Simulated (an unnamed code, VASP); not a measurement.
## BeTe in VASP and in the unnamed code

```
Be Te
1.0
     0.00000    2.82732    2.82732
     2.82732    0.00000    2.82732
     2.82732    2.82732    0.00000
Be Te
1 1
Direct
  0.00000 0.00000 0.00000
  0.75000 0.75000 0.75000
```

The cell comes from a database or a generator and needn't be the stable form of this composition.

Alike in both runs: functional r2SCAN; k mesh 8 × 8 × 8; occupations gaussian, width 0.02 eV; no spin polarisation.

The unnamed code relaxed the structure, and its values are those at the end. VASP's run is a single point on that final structure, the one shown.

```csv
,VASP,unnamed code
version,VASP 6.6.1,unnamed code
potentials or method,"VASP PAW PBE potentials, release 64 (Be, Te)","scalar-relativistic, plane waves, PAW"
plane-wave cutoff (eV),520,500
valence electrons in the cell,8,18
```

The unnamed code gave:

- gap on the k mesh at the Fermi level (eV): 2.37
- least direct gap on the mesh (eV): 4.04
- pressure (GPa): 0.1

Task: Which values does VASP return?

Result: gap on the k mesh at the Fermi level (eV): 2.37; least direct gap on the mesh (eV): 4.03; pressure (GPa): 0.2.

The two sets of potentials don't hold the same shells in valence.

Caveats: the PAW data sets were made with another functional, which shifts forces and pressure a little (VASP); spin-orbit coupling is left out, which moves the levels of the heavy elements. r2SCAN opens gaps a little over a GGA but as a rule still falls short of measured ones. A k mesh can miss the band edges.

Time and hardware:

|  | VASP | unnamed code |
| --- | --- | --- |
| wall time | not given | 10 s |
| run on | 1 core | 1 thread |
| processor | Intel Xeon 6975P-C (Granite Rapids) | Arm Neoverse V2 |
| launch command | `mpirun -np 1 vasp_std > vasp.out` | `dft run input.yaml --threads 1 --pin off --max-ram 2560MiB --backend cpu --events-out ev --progress --plain --runs-dir out` |

Each time is that of a single run on a shared host, so it is rough. The unnamed code's time covers its whole relaxation, of 3 steps. The unnamed code was a development build.
